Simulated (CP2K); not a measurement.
**TaSeS under changes of volume**

One of the cells (21.778 Å³/atom); the others are scaled copies at fixed shape and fractional positions:

```
Ta Se S
1.0
     3.43333    0.00000    0.00000
    -1.71666    2.97335    0.00000
     0.00000    0.00000    6.39995
Ta Se S
1 1 1
Direct
  0.00000 0.00000 0.01060
  0.66667 0.33333 0.74391
  0.33333 0.66667 0.24549
```

The cell comes from a database or a generator and needn't be the stable form of this composition.

- Program: CP2K 2026.2
- Functional: PBEsol
- Potentials or basis: POTENTIAL_UZH Ta GTH-PBE-q13, Se GTH-PBE-q6, S GTH-PBE-q6; TZVP-MOLOPT-PBE-GTH basis
- Density cutoff: 6123 eV
- k mesh: 9 × 9 × 4
- Occupations: fermi-dirac, width 0.05 eV
- Spin: no spin polarisation

```csv
volume (Å³/atom),energy over the lowest point (meV/atom),pressure (GPa),largest force (eV/Å)
20.471,?,?,?
20.907,0.00,1.0,0.333
21.342,0.78,-1.5,0.106
21.778,7.91,-3.7,0.380
22.213,20.77,-5.7,0.647
22.649,38.77,-7.5,0.893
23.085,61.39,-9.1,1.122
```

Question: What does the run at 20.471 Å³/atom give?

Answer: Energy over the lowest point 6.30 meV/atom; pressure 3.7 GPa; largest force 0.677 eV/Å.

Worked out: A Birch-Murnaghan fit of order 3 (a polynomial in V^(-2/3)) to the other rows has its minimum at 21.07 Å³/atom with B0 = V·E''(V) = 121 GPa and B' = 4.3 at fixed shape and positions, which overstates the stiffness. It gives 6.34 meV/atom at 20.471 Å³/atom, against the run's 6.30, and -dE/dV = 3.7 GPa, against 3.7.

Energies are extrapolated to zero smearing.

Caveats: the potentials were made for another functional, which shifts forces and pressure; this functional lacks dispersion, which binds the layers, so the pressure and a relaxed spacing across them are unreliable; the basis of atomic orbitals isn't converged, which shifts pressures, moduli and gaps.

Time and hardware: 7 timed runs behind this (PBEsol single point; inputs of 3 atoms) took 29 to 35 s of wall time each (median 31 s), on one thread of Arm Neoverse V2. Launch command: `OMP_NUM_THREADS=1 cp2k.psmp -i tases_eos.inp -o tases_eos.out`. The hosts were shared with other jobs.
